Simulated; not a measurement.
**Ag: the effect of target pressure**

Ag:

```
Ag
1.0
    -1.61038    1.65353    1.61816
     1.65931   -1.66055    1.67410
     1.63933    1.68950   -1.62517
Ag
1
Direct
  0.00000 0.00000 0.00000
```

This isn't the form of Ag at room conditions, which is fcc.

The cell isn't the ideal one: cell sheared at random, sigma 0.01, atoms nudged by 0.01 Å.

Alike in all runs:

```yaml
Program: an electronic-structure code
Task: relaxation of cell and atoms
Functional: r2SCAN
Potentials_or_basis: built-in PAW
Cutoff: "500 eV (not typed: the program's choice for these potentials)"
k_mesh: 11 × 11 × 11
Occupations: fermi-dirac, width 0.05 eV
Spin: no spin polarisation
```

Each run relaxes the cell or the atoms first.

| target pressure | relaxed volume (Å³/atom) |
| --- | --- |
| 0 GPa | 17.25 |
| 2 GPa | ? |
| 5 GPa | 16.52 |
| 10 GPa | 15.95 |
| 20 GPa | 15.11 |
| 30 GPa | 14.48 |

Task: What does the run with target pressure 2 GPa give?

Result: Relaxed volume 16.93 Å³/atom.

Worked out: In Murnaghan's law V^(-B') rises as a straight line in P. The other rows fit best with B' = 5.4, V0 = 17.25 Å³/atom and B0 = 103 GPa, which gives 16.93 Å³/atom at 2 GPa, against the run's 16.93.

Caveats: the plane-wave basis is chosen anew once the cell has moved, so the energies of steps on either side of that aren't comparable; the PAW data sets come from PBE, with cores solved anew for the run's functional, which leaves a small shift of forces and pressure; the volume moved by over 15 % (some runs).

Time and hardware: 6 timed runs behind this (r2SCAN cell relaxation) needed 2.3 to 5.2 min of wall time each (median 3 min), on 2 threads of Arm Neoverse V1. Launch command: `dft run input.yaml --threads 2 --pin off --max-ram 5632MiB --backend cpu --events-out ev --progress --plain --runs-dir out`. The hosts were shared with other jobs. The program was a development build.
